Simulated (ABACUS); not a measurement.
Crystal: VO2.

```
V O
1.0
     4.50720    0.00000    0.00000
     0.00000    4.50720    0.00000
     0.00000    0.00000    3.04445
V O
2 4
Cartesian
  2.2536 2.2536 1.5222
  0.0000 0.0000 0.0000
  0.9031 3.6041 1.5222
  3.6041 0.9031 1.5222
  3.1567 3.1567 0.0000
  1.3505 1.3505 0.0000
```

The cell is a database's computed one.

| Item | Value |
| --- | --- |
| Program | ABACUS 3.10.1 |
| Task | single point |
| Functional | PBE |
| Potentials or basis | PseudoDojo NC SR 0.4.1 PBE standard |
| Cutoff | 1143 eV |
| Density cutoff | 4572 eV |
| Basis | plane waves |
| k mesh | 6 × 6 × 9 |
| Occupations | fermi-dirac, width 0.05 eV |
| Spin | collinear spin, ferromagnetic start |
| Starting moments | [2.0, 2.0, 0.0, 0.0, 0.0, 0.0] μB |

On this cell: pressure -9.4 GPa; largest force 0.241 eV/Å; net moment 2.00 μB per cell; band gap on the k mesh none (metal or under the smearing width).

The same run follows on a disturbed copy (atoms moved at random, drawn with an rms of 0.05 Å):

```
V O
1.0
     4.50720    0.00000    0.00000
     0.00000    4.50720    0.00000
     0.00000    0.00000    3.04445
V O
2 4
Cartesian
  2.2442 2.2160 1.5320
  0.0047 -0.0134 0.0087
  0.9568 3.5899 1.5255
  3.6381 0.9371 1.5443
  3.1559 3.1145 -0.0232
  1.4163 1.3433 -0.0153
```

Problem. What changes?

Solution. The energy (extrapolated to zero smearing) moves by +8.7 meV/atom; pressure -8.9 GPa; largest force 0.990 eV/Å; net moment 2.00 μB per cell; band gap on the k mesh none (metal or under the smearing width).

Forces in eV/Å, atoms in the order of the input:
```
V    0.231  0.347  0.136
V   -0.167 -0.291  0.098
O   -0.677  0.424 -0.071
O    0.530 -0.816 -0.182
O    0.414  0.511  0.013
O   -0.332 -0.177  0.006
```

Stress tensor (GPa, compression positive):
```
 -3.20  -0.83  -0.16
 -0.83  -3.64  -0.14
 -0.16  -0.14 -19.96
```

Caveats: there are fewer bands than atomic start orbitals, so a level may be missed at k points of high symmetry; semilocal functionals often make such compounds metallic where correlation or magnetic order opens a gap, which also shifts bond lengths.

Time and hardware: of two timed runs behind this (PBE single point; inputs of 6 atoms), the shorter took 2.2 min of wall time and the longer 8.6 min, on 4 MPI ranks of Intel Xeon Platinum 8175M (Skylake/Cascade Lake). Launch command: `OMP_NUM_THREADS=1 mpirun -np 4 abacus > log`. The hosts were shared with other jobs.
